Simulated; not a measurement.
GaN with an N vacancy: field gradients at two levels of theory

Cell: a supercell of GaN (wurtzite type, P6_3mc) built from a COD entry, with the ions relaxed around the defect (PBE).

```
Ga N
1.0
     6.36000    0.00000    0.00000
    -3.18000    5.50792    0.00000
     0.00000    0.00000   10.33200
Ga N
16 15
Direct
  0.16667 0.33333 0.99889
  0.16667 0.33333 0.50149
  0.16451 0.83226 0.99880
  0.16586 0.83293 0.50004
  0.66774 0.33549 0.99880
  0.66707 0.33414 0.50004
  0.66774 0.83226 0.99880
  0.66707 0.83293 0.50004
  0.33382 0.16618 0.24990
  0.33312 0.16688 0.74991
  0.33382 0.66764 0.24990
  0.33312 0.66623 0.74991
  0.83236 0.16618 0.24990
  0.83377 0.16688 0.74991
  0.83333 0.66667 0.25185
  0.83333 0.66667 0.74868
  0.16667 0.33333 0.68915
  0.16499 0.83250 0.18769
  0.16786 0.83393 0.68862
  0.66750 0.33501 0.18769
  0.66607 0.33214 0.68862
  0.66750 0.83250 0.18769
  0.66607 0.83393 0.68862
  0.33235 0.16765 0.43646
  0.33278 0.16722 0.94114
  0.33235 0.66470 0.43646
  0.33278 0.66556 0.94114
  0.83530 0.16765 0.43646
  0.83444 0.16722 0.94114
  0.83333 0.66667 0.43892
  0.83333 0.66667 0.93747
```

Atoms are numbered from 1 in the order listed; like atoms form one site, named after its first atom.

First run. All values are calculated (DFT, PBE, plane waves and PAW, scalar-relativistic, collinear spin, 420 eV cutoff, Γ-centred 4×4×2 k-points, Fermi–Dirac smearing 0.01 eV, cell charge +1), not measured. Start moments as typed (μB): 0.5 0 0 0 0 0 0 0 0.5 0 0.5 0 0.5 0 0 0 0 0 0 0 0 0 0 0 0 0 0 0 0 0 0 by atom.

```tsv
site	atom	V_zz (10²¹ V/m²)	η
Ga1	1	14.41	0.00
Ga3	3	1.64	0.55
Ga4	4	-0.96	0.75
Ga9	9	11.76	0.14
Ga10	10	2.40	0.12
Ga15	15	-1.16	0.00
Ga16	16	0.79	0.00
N17	17	0.28	0.00
N18	18	2.22	0.18
N19	19	0.37	0.43
N24	24	1.35	0.08
N25	25	1.38	0.10
N30	30	0.16	0.00
N31	31	-0.083	0.00
```

Second run. The same atoms and settings, except that the functional is r2SCAN and the cutoff is 500 eV.

(1) What does the second run give?

Answers

(1) 

```json
{"site": "Ga1", "atom": "1", "V_zz": "14.45", "η": "0.00", "change of V_zz": "+0.04"}
{"site": "Ga3", "atom": "3", "V_zz": "1.71", "η": "0.54", "change of V_zz": "+0.07"}
{"site": "Ga4", "atom": "4", "V_zz": "-0.96", "η": "0.76", "change of V_zz": "0.00"}
{"site": "Ga9", "atom": "9", "V_zz": "11.75", "η": "0.14", "change of V_zz": "-0.01"}
{"site": "Ga10", "atom": "10", "V_zz": "2.45", "η": "0.12", "change of V_zz": "+0.05"}
{"site": "Ga15", "atom": "15", "V_zz": "-1.19", "η": "0.00", "change of V_zz": "-0.03"}
{"site": "Ga16", "atom": "16", "V_zz": "0.85", "η": "0.00", "change of V_zz": "+0.06"}
{"site": "N17", "atom": "17", "V_zz": "0.30", "η": "0.00", "change of V_zz": "+0.02"}
{"site": "N18", "atom": "18", "V_zz": "2.29", "η": "0.18", "change of V_zz": "+0.07"}
{"site": "N19", "atom": "19", "V_zz": "0.39", "η": "0.42", "change of V_zz": "+0.02"}
{"site": "N24", "atom": "24", "V_zz": "1.41", "η": "0.08", "change of V_zz": "+0.06"}
{"site": "N25", "atom": "25", "V_zz": "1.44", "η": "0.09", "change of V_zz": "+0.06"}
{"site": "N30", "atom": "30", "V_zz": "0.17", "η": "0.00", "change of V_zz": "+0.01"}
{"site": "N31", "atom": "31", "V_zz": "-0.073", "η": "0.00", "change of V_zz": "+0.01"}
```

The largest change of V_zz is on Ga3, from 1.64 to 1.71. In per cent, |V_zz| changes by 0 to +8 on Ga, +3 to +4 on N (all sites that start above 0.5). The table leaves out 1 of the 15 sites, with |V_zz| up to 0.83; their tensors move by 0.01 at most along any direction. The statements above cover all sites.

The defect repeats with the cell of 31 atoms, so it feels its images: sites between two images don't show the values beside a lone defect, and zeros or small values of η there can come from the images' arrangement. Ga and N carry a gradient in the pure host already, so the values there aren't the defect's effect alone. A uniform background compensates the cell's charge. The start moments die out, and the run ends without spin.
For the first run: The centre was started off its lattice site, so that it could distort. The cell keeps the host's lattice, and with the defect in it the PBE pressure is 7 GPa (in a charged cell this depends on the convention for the mean potential).
For the second run: The program didn't check the stability of this electronic state in full, so a lower one may lie near.

Run times: of two timed runs behind this (inputs of 31 atoms), the shorter took 74 s of wall time and the longer 98 s, on 4 threads of AMD EPYC 7B13 (Zen 3). Launch command: `dft run input.yaml --threads 4 --pin off --max-ram 10240MiB --backend cpu --events-out ev --progress --plain --runs-dir out`. The machines were shared, and the program was a development build.
